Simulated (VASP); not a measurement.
The system is BiAu2.

```xyz
6
Lattice="0.0000 3.9710 3.9710 3.9710 0.0000 3.9710 3.9710 3.9710 0.0000" Properties=species:S:1:pos:R:3 pbc="T T T"
Bi    0.0000    0.0000    0.0000
Bi    1.9855    1.9855    1.9855
Au    4.9638    4.9638    4.9638
Au    4.9638    2.9783    2.9783
Au    2.9783    2.9783    4.9638
Au    2.9783    4.9638    2.9783
```

| Property | Result |
| --- | --- |
| Program | VASP 6.6.1 |
| Task | relaxation of cell and atoms |
| Functional | r2SCAN |
| Potentials or basis | VASP PAW PBE potentials, release 64 (Bi_d, Au) |
| Cutoff | 600 eV |
| k mesh | 8 × 8 × 8 |
| Occupations | gaussian, width 0.1 eV |
| Spin | no spin polarisation |

At the start: pressure 4.0 GPa; volume 20.87 Å³/atom.

Q: Where does the relaxation end?

A: Over 3 steps the energy falls by 8.4 meV/atom and the volume is 21.57 Å³/atom (+3.4 %); space group Fd-3m (No. 227, to 0.05 Å).

The path:
| step | energy change (eV) | largest force (eV/Å) | pressure (GPa) | volume (Å³) |
| --- | --- | --- | --- | --- |
| 1 | 0.0000 | 0.0000 | 4.00 | 125.24 |
| 2 | 0.0244 | 0.0000 | -4.15 | 134.91 |
| 3 | -0.0501 | 0.0000 | -0.02 | 129.44 |

Final structure:
```cif
data_structure
_symmetry_space_group_name_H-M 'P 1'
_symmetry_Int_Tables_number 1
_cell_length_a 5.6780
_cell_length_b 5.6780
_cell_length_c 5.6780
_cell_angle_alpha 60.000
_cell_angle_beta 60.000
_cell_angle_gamma 60.000
_cell_volume 129.44
loop_
_atom_site_label
_atom_site_type_symbol
_atom_site_fract_x
_atom_site_fract_y
_atom_site_fract_z
_atom_site_occupancy
Bi1 Bi 0.00000 0.00000 0.00000 1
Bi2 Bi 0.25000 0.25000 0.25000 1
Au1 Au 0.62500 0.62500 0.62500 1
Au2 Au 0.12500 0.62500 0.62500 1
Au3 Au 0.62500 0.62500 0.12500 1
Au4 Au 0.62500 0.12500 0.62500 1
```

Caveat: the PAW data sets were made with another functional, which shifts forces and pressure a little.

Timing: the r2SCAN cell relaxation behind this (6 atoms in its input) took 21 min on one MPI rank of Intel Xeon 6975P-C (Granite Rapids). Launch command: `mpirun -np 1 vasp_std > vasp.out`. The host was shared, so the time is rough.
